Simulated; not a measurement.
# Ta2H: squeezing one contact

One table from this session's results is given with a row withheld; the runs are named, their logs left out.

Method: DFT PBEsol, with the methods named in each step.

1 further run of the same task is left out (it didn't finish). Runs told in other sessions of the task aren't counted.

**The structure to begin with**

Symmetry: C222, No. 21, orthorhombic system. The conventional cell has a = 3.441 Å, b = 4.743 Å, c = 4.759 Å, α = 90.00°, β = 90.00°, γ = 90.00°. Around Ta (site symmetry 2) lie 2 H at 1.93 Å. H (site symmetry 222) has 4 Ta at 1.93 Å in its first shell of neighbours.

Coordinates:

```cif
data_structure
_symmetry_space_group_name_H-M 'C222'
_symmetry_Int_Tables_number 21
_cell_length_a 3.4410
_cell_length_b 4.7429
_cell_length_c 4.7586
_cell_angle_alpha 90.000
_cell_angle_beta 90.000
_cell_angle_gamma 90.000
_cell_volume 77.66
loop_
_atom_site_label
_atom_site_type_symbol
_atom_site_symmetry_multiplicity
_atom_site_Wyckoff_symbol
_atom_site_fract_x
_atom_site_fract_y
_atom_site_fract_z
_atom_site_occupancy
Ta1 Ta 4 k 0.25000 0.25000 0.26457 1
H1 H 2 a 0.00000 0.00000 0.00000 1
```

The file gives the conventional cell by its symmetry; the runs use the cell typed in the input.

Atoms are numbered in the order of the input: Ta1, Ta2, H3.

The first run:

Contents of input.yaml:

```yaml
crystal:
  lattice:
    - [1.7204951073, -2.3714690318, 0.0]
    - [1.7204951073, 2.3714690318, 0.0]
    - [0.0, 0.0, 4.75856939]
  atoms:
    - { symbol: Ta, position: [0.0, 0.5, 0.26456977] }
    - { symbol: Ta, position: [0.5, 0.0, 0.73543023] }
    - { symbol: H, position: [0.0, 0.0, 0.0] }
kpoints:
  mp_grid: { grid: [10, 10, 6] }
scf:
  occupations: { method: fermi_dirac, width: 0.05 }
hamiltonian:
  xc: pbesol
  pseudopotentials: { kind: paw }
output:
  forces: true
  stress: true
  eigenvalues: true
  populations: true
```

Started as:

```
dft run input.yaml --threads 1 --pin off --max-ram 3072MiB --backend cpu --events-out ev --progress --plain --runs-dir out
```

Steps of the session up to this table: Shortest bond scaled by 1, PAW; Shortest bond scaled by 1.12, PAW; Shortest bond scaled by 0.95, PAW; Shortest bond scaled by 0.75, PAW; Shortest bond scaled by 0.7, PAW; Shortest bond scaled by 0.7, PAW (level accurate).

One of the session's tables, all rows but one given; the rest of the session is left out.

```
              method  length (Å)  F from the given length (eV/cell)  force along the bond (eV/Å)  pressure (GPa)  largest force (eV/Å)
                 PAW       1.352                              2.649                       13.595           13.45                14.136
                 PAW       1.449                              1.567                        9.057            6.82                 9.502
                 PAW       1.835                              0.035                        0.771           -4.05                 0.874
                 PAW       1.932                                  ?                            ?               ?                     ?
                 PAW       2.163                              0.131                       -0.998           -2.37                 1.302
PAW (level accurate)       1.352                                  –                       13.482           13.18                14.024
```

**Question.** Estimate the row for PAW, 1.932.

As computed: F from the given length (eV/cell): 0.000; force along the bond (eV/Å): 0.006; pressure (GPa): -4.20; largest force (eV/Å): 0.020.

Cost: 6 timed runs behind this (inputs of 3 atoms) took 4.2 to 82 s of wall time each (median 11 s), on one thread of Intel Xeon 6975P-C (Granite Rapids). The hosts were shared with other jobs. The program was a development build.
